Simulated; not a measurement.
Bands of Ta2H

```yaml
crystal:
  lattice:
    - [1.72050, -2.37147, 0.00000]
    - [1.72050, 2.37147, 0.00000]
    - [0.00000, 0.00000, 4.75857]
  atoms:
    - { symbol: Ta, position: [0.00000, 0.50000, 0.26457] }
    - { symbol: Ta, position: [0.50000, 0.00000, 0.73543] }
    - { symbol: H, position: [0.00000, 0.00000, 0.00000] }
```

Atoms are numbered in the order listed.

Structure from Materials Project entry mp-24082 (possibly hypothetical), not relaxed further.

Spin polarisation is left out, and whether a magnetic state lies lower isn't shown here.

Spin–orbit coupling is left out, though it moves levels of the heavy atoms by tenths of an eV or more.

Method: DFT, r2SCAN, all-electron LAPW, scalar-relativistic.

The runs use a Γ-centred 15×15×9 k mesh, Fermi–Dirac smearing of 0.03 eV, basis error target 1 meV/atom, no spin polarisation.

Points in fractions of the reciprocal vectors of this cell: Γ (0, 0, 0), Y (-0.5, 0.5, 0), C0 (-0.382, 0.618, 0), Σ0 (0.382, 0.382, 0), Z (0, 0, 0.5), A0 (0.382, 0.382, 0.5), E0 (-0.382, 0.618, 0.5), T (-0.5, 0.5, 0.5). The path joins them by straight lines in the order Γ–Y–C0–Σ0–Γ–Z–A0–E0–T; legs that retrace an earlier one aren't tabulated. Energies are in eV from the Fermi level.

Q: Is there a gap?

A: none: with an odd electron count and no spin polarisation the bands can't all be full, a metal in this set-up (spin order or a larger cell could open a gap).

Q: List the levels between -20 and 8 eV at the symmetry points.

A: 
Γ: -19.56, -19.54 (×3), -19.53, -19.53, -19.51 (×2), -19.50 (×2), -19.50 (×2), -19.48, -19.45, -10.20, -4.60, -3.29, -0.74, 0.29, 0.34, 0.94, 3.34, 3.91, 4.04, 4.60, 7.20
Y: -19.55 (×2), -19.54 (×2), -19.53, -19.53 (×2), -19.51, -19.50, -19.49 (×4), -19.47, -7.28, -4.60, -3.90, -2.43, -0.27, 3.81, 4.22, 5.94, 6.20, 6.22, 6.26, 7.24, 7.89
C0: -19.54, -19.54, -19.53 (×3), -19.52 (×2), -19.51 (×2), -19.50 (×2), -19.49 (×2), -19.48, -7.12, -3.52, -3.35, -2.28, -0.83, 2.98, 3.22, 4.02, 4.28, 4.88, 5.20
Σ0: -19.54, -19.54, -19.53 (×3), -19.52 (×2), -19.51 (×2), -19.50 (×2), -19.49 (×2), -19.48, -7.12, -3.52, -3.35, -2.28, -0.83, 2.98, 3.22, 4.02, 4.28, 4.88, 5.20
Z: -19.53 (×3), -19.53 (×2), -19.52, -19.51 (×3), -19.51, -19.50 (×2), -19.47, -19.46, -8.92, -6.11, -2.24, -1.22, -0.78, 0.45, 2.42, 3.10, 3.37, 3.56, 3.58, 3.84
A0: -19.54, -19.54 (×3), -19.53 (×2), -19.51 (×3), -19.50 (×3), -19.49 (×2), -6.91, -2.13, -2.07, -1.95, -1.80, -1.58, 3.39, 3.71, 3.75, 4.58
E0: -19.54, -19.54 (×3), -19.53 (×2), -19.51 (×3), -19.50 (×3), -19.49 (×2), -6.91, -2.13, -2.07, -1.95, -1.80, -1.58, 3.39, 3.71, 3.75, 4.58
T: -19.54, -19.54, -19.53 (×2), -19.53 (×2), -19.52, -19.51 (×2), -19.50 (×2), -19.49, -19.49 (×2), -6.82, -3.09, -3.05, -2.11, 0.26, 0.29, 0.92, 1.75, 6.34, 6.62, 6.85, 7.97

The run behind this (3 atoms in its input) needed 9 min of wall time on one thread (processor not recorded). The program was a development build.
